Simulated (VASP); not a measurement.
GaSe: equation of state with PBEsol

The system is GaSe.

```
Se Ga
1.0
     1.88709    1.08951    8.70470
    -1.88709    1.08951    8.70470
     0.00000   -2.17902    8.70470
Se Ga
2 2
Direct
  0.57597 0.57597 0.57597
  0.75767 0.75767 0.75767
  0.95354 0.95354 0.95354
  0.04681 0.04681 0.04681
```

Measurements of this composition are mostly on another form, of space group No. 187.

```yaml
Program: VASP 6.6.1
Task: equation of state
Functional: PBEsol
Potentials_or_basis: VASP PAW PBE potentials, release 64 (Se, Ga_d)
Cutoff: 520 eV
k_mesh: 8 × 8 × 8
Occupations: fermi-dirac, width 0.05 eV
Spin: no spin polarisation
```

| Quantity | Value |
| --- | --- |
| Equilibrium volume | 26.61 Å³/atom |
| Bulk modulus at fixed shape and positions | 54 GPa |
| Pressure derivative of the bulk modulus | 4.6 |

Energy against volume, from the lowest point:
```csv
volume (Å³/atom),energy (meV/atom)
25.235,12.89
25.772,4.41
26.308,0.27
26.845,0.00
27.382,3.19
27.919,9.48
28.456,18.52
```

All runs of the series together: 81 min on 1 thread of Intel(R) Xeon(R) 6975P-C (Granite Rapids), with other jobs on the host.

Caveat: the cell was scaled at fixed shape and fractional positions, which overstates the stiffness of a crystal with free parameters, most of all of layers and chains; the PAW data sets were made with another functional, which shifts forces and pressure a little.
